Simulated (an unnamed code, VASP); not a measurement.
## Al2Ru in VASP and in the unnamed code

File INCAR:

```
SYSTEM = Al2Ru
PREC     = Accurate       ! precision mode
ENCUT    = 520            ! plane-wave cutoff, eV
EDIFF    = 1E-7           ! SCF threshold, eV
ISMEAR   = -1             ! smearing method
SIGMA    = 0.05           ! smearing width, eV
LREAL    = .False.        ! projectors in reciprocal space
LASPH    = .True.         ! aspherical terms in the spheres
NELM     = 80             ! most SCF steps
ALGO     = Normal         ! electronic algorithm
ISIF     = 2              ! what is computed and relaxed
LWAVE    = .False.        ! write WAVECAR
LCHARG   = .False.        ! write CHGCAR
GGA      = PE             ! functional
NBANDS   = 17             ! bands
```

KPOINTS

```
Automatic mesh
0
Gamma
  12 12 12
  0 0 0
```

Contents of POSCAR:

```
Al2Ru
1.0
   -1.5393322561      1.5393322561      4.1647471686
    1.5393322561     -1.5393322561      4.1647471686
    1.5393322561      1.5393322561     -4.1647471686
Ru Al
1 2
Direct
    0.0000000000      0.0000000000      0.0000000000
    0.3407978100      0.3407978100      0.0000000000
    0.6592021900      0.6592021900      0.0000000000
```

Contents of input.yaml:

```yaml
crystal:
  lattice:
    - [-1.5393322561, 1.5393322561, 4.1647471686]
    - [1.5393322561, -1.5393322561, 4.1647471686]
    - [1.5393322561, 1.5393322561, -4.1647471686]
  atoms:
    - { symbol: Ru, position: [0.0, 0.0, 0.0] }
    - { symbol: Al, position: [0.34079781, 0.34079781, 0.0] }
    - { symbol: Al, position: [0.65920219, 0.65920219, 0.0] }
hamiltonian:
  xc: pbe
  pseudopotentials: { kind: paw }
kpoints:
  mp_grid: { grid: [12, 12, 12] }
scf:
  occupations: { method: fermi_dirac, width: 0.05 }
output:
  forces: true
  stress: true
  eigenvalues: true
```

Change from the starting cell: volume scaled by 0.96.

Alike in both runs: task single point; functional PBE; k mesh 12 × 12 × 12; occupations fermi-dirac, width 0.05 eV; no spin polarisation.

|  | VASP | unnamed code |
| --- | --- | --- |
| version | VASP 6.6.1 | unnamed code |
| potentials or method | VASP PAW PBE potentials, release 64 (Ru_pv, Al) | unnamed-code PAW |
| plane-wave cutoff (eV) | 520 | 420 |
| valence electrons in the cell | 20 | 22 |

The unnamed code gave:

```
gap on the k mesh at the Fermi level (eV)       : none
pressure (GPa)                                  : 12.4
largest component of the traceless stress (GPa) : 0.38
rms of the force components (eV/Å)              : 0.092
```

Task: What did VASP give for the same quantities?

Result: gap on the k mesh at the Fermi level (eV): none; pressure (GPa): 12.3; largest component of the traceless stress (GPa): 0.40; rms of the force components (eV/Å): 0.093.

Atom by atom the forces differ by 0.001 eV/Å (rms over components). A gap of «none» marks a metal or a gap that the smearing closes. The two sets of potentials don't hold the same shells in valence.

Cost of the runs:

|  | VASP | unnamed code |
| --- | --- | --- |
| wall time | not given | 3.5 s |
| run on | 1 core | 2 threads |
| processor | Intel Xeon Platinum 8375C (Ice Lake) | Intel Xeon at 2.7 GHz |
| launch command | `mpirun -np 1 vasp_std > vasp.out` | `dft run input.yaml --threads 2 --pin off --max-ram 5120MiB --backend cpu --events-out ev --progress --plain --runs-dir out` |

Each run was timed once on a shared host, so it is rough. A run may also have computed things that aren't shown. The unnamed code was a development build. These times show the scale of the cost.
